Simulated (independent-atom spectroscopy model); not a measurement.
k-ratios are calculated against notional pure-element standards by Monte Carlo with 8000 tracks; absorption is included, secondary fluorescence is not, and H to Be give no line.

Q: At 20 keV and take-off angle 52.5° a compound of density 4.068 g/cm³ gives the k-ratios Cd Lα 0.518, Cl Kα 0.383. It holds only these elements. What is its simplest formula?

A: The composition follows by iterating the matrix correction: CdCl₂, with mass fractions Cd 61.3 %, Cl 38.7 %. The matrix corrections, mass fraction over k-ratio, are Cd 1.18, Cl 1.01; the escaping fractions of the generated X-rays are Cd 0.77, Cl 0.83.

Run: 0.88 s of CPU time on 1 thread of Intel(R) Xeon(R) Processor @ 2.60GHz (shared host), peak memory 0.87 GiB. The time includes the standards where they had not yet been cached.
